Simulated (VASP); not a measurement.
Crystal: BaSn5.

```
Ba Sn
1.0
     5.38735    0.00000    0.00000
    -2.69367    4.66558    0.00000
     0.00000    0.00000    7.31306
Ba Sn
1 5
Direct
  0.00000 0.00000 0.50000
  0.66667 0.33333 0.79599
  0.00000 0.00000 0.00000
  0.66667 0.33333 0.20401
  0.33333 0.66667 0.20401
  0.33333 0.66667 0.79599
```

The cell is a database's computed one.

| Property | Result |
| --- | --- |
| Program | VASP 6.6.1 |
| Task | relaxation of cell and atoms |
| Functional | PBEsol |
| Potentials or basis | VASP PAW PBE potentials, release 64 (Ba_sv, Sn_d) |
| Cutoff | 600 eV |
| k mesh | 9 × 9 × 5 |
| Occupations | gaussian, width 0.03 eV |
| Spin | no spin polarisation |

At the start: pressure -1.8 GPa; volume 30.64 Å³/atom.

Problem. How do energy, volume and symmetry change on relaxing?

Solution. Over 10 steps the energy falls by 9.8 meV/atom and the volume is 29.14 Å³/atom (-4.9 %); space group P6/mmm (No. 191, to 0.05 Å).

The path:
```csv
step,energy change (eV),largest force (eV/Å),pressure (GPa),volume (Å³)
1,0.0000,0.0521,-1.76,183.81
2,-0.0421,0.1979,0.44,175.03
3,-0.0444,0.1472,0.01,176.54
4,-0.0487,0.1221,0.01,176.20
5,-0.0570,0.0472,0.05,175.18
6,-0.0511,0.1062,0.17,173.12
7,-0.0586,0.0047,0.09,174.57
8,-0.0586,0.0037,0.09,174.48
9,-0.0585,0.0063,-0.14,175.30
10,-0.0587,0.0040,0.00,174.82
```

Final structure:
```cif
data_structure
_symmetry_space_group_name_H-M 'P 1'
_symmetry_Int_Tables_number 1
_cell_length_a 5.3477
_cell_length_b 5.3477
_cell_length_c 7.0588
_cell_angle_alpha 90.000
_cell_angle_beta 90.000
_cell_angle_gamma 120.000
_cell_volume 174.82
loop_
_atom_site_label
_atom_site_type_symbol
_atom_site_fract_x
_atom_site_fract_y
_atom_site_fract_z
_atom_site_occupancy
Ba1 Ba 0.00000 0.00000 0.50000 1
Sn1 Sn 0.66667 0.33333 0.79064 1
Sn2 Sn 0.00000 0.00000 0.00000 1
Sn3 Sn 0.66667 0.33333 0.20936 1
Sn4 Sn 0.33333 0.66667 0.20936 1
Sn5 Sn 0.33333 0.66667 0.79064 1
```

Caveat: the PAW data sets were made with another functional, which shifts forces and pressure a little.

The PBEsol cell relaxation behind this (6 atoms in its input) took 7.4 min of wall time on 4 MPI ranks of Intel Xeon 6975P-C (Granite Rapids). The command was `mpirun -np 4 vasp_std > vasp.out`. The host was shared with other jobs, which can slow a run.
